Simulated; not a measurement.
The system is YSi2Rh2.

```
CELL_PARAMETERS angstrom
-2.01550 2.01550 4.96000
2.01550 -2.01550 4.96000
2.01550 2.01550 -4.96000
ATOMIC_POSITIONS crystal
Rh 0.25000 0.75000 0.50000
Rh 0.75000 0.25000 0.50000
Y 0.00000 0.00000 0.00000
Si 0.62500 0.62500 0.00000
Si 0.37500 0.37500 0.00000
```

```yaml
Program: an electronic-structure code
Task: single point
Functional: PBE
Potentials_or_basis: built-in PAW
Cutoff: "420 eV (not typed: the program's choice for these potentials)"
k_mesh: 9 × 9 × 9
Occupations: fermi-dirac, width 0.05 eV
Spin: no spin polarisation
```

On this cell: pressure 4.7 GPa; largest force 0.759 eV/Å; band gap on the k mesh none (metal or under the smearing width).

The same run follows on a disturbed copy (atoms moved at random, drawn with an rms of 0.05 Å):

```
Rh Y Si
1.0
    -2.01550    2.01550    4.96000
     2.01550   -2.01550    4.96000
     2.01550    2.01550   -4.96000
Rh Y Si
2 1 2
Direct
  0.25757 0.75457 0.50463
  0.74565 0.23990 0.49310
  0.00578 0.99866 0.00640
  0.63292 0.62391 0.99638
  0.36153 0.36215 0.97969
```

Q: What changes?

A: The energy (extrapolated to zero smearing) moves by +28.1 meV/atom; pressure 6.5 GPa; largest force 1.649 eV/Å; band gap on the k mesh none (metal or under the smearing width).

Forces in eV/Å, atoms in the order of the input:
```
Rh  -0.679 -0.211 -0.353
Rh   0.234 -0.144  0.448
Y   -0.129 -0.188  0.113
Si   0.053  0.032 -1.648
Si   0.522  0.512  1.439
```

Stress tensor (GPa, compression positive):
```
7.76 0.03 0.83
0.03 5.77 0.43
0.83 0.43 6.08
```

Caveats: the cell's inner coordinates are idealised or old, which leaves forces on the atoms.

Time and hardware: of two timed runs behind this (PBE single point; inputs of 5 atoms), the shorter took 16 s of wall time and the longer 72 s, on 2 threads of Arm Neoverse N1. Launch command: `dft run input.yaml --threads 2 --pin off --max-ram 5120MiB --backend cpu --events-out ev --progress --plain --runs-dir out`. The hosts were shared with other jobs. The program was a development build.
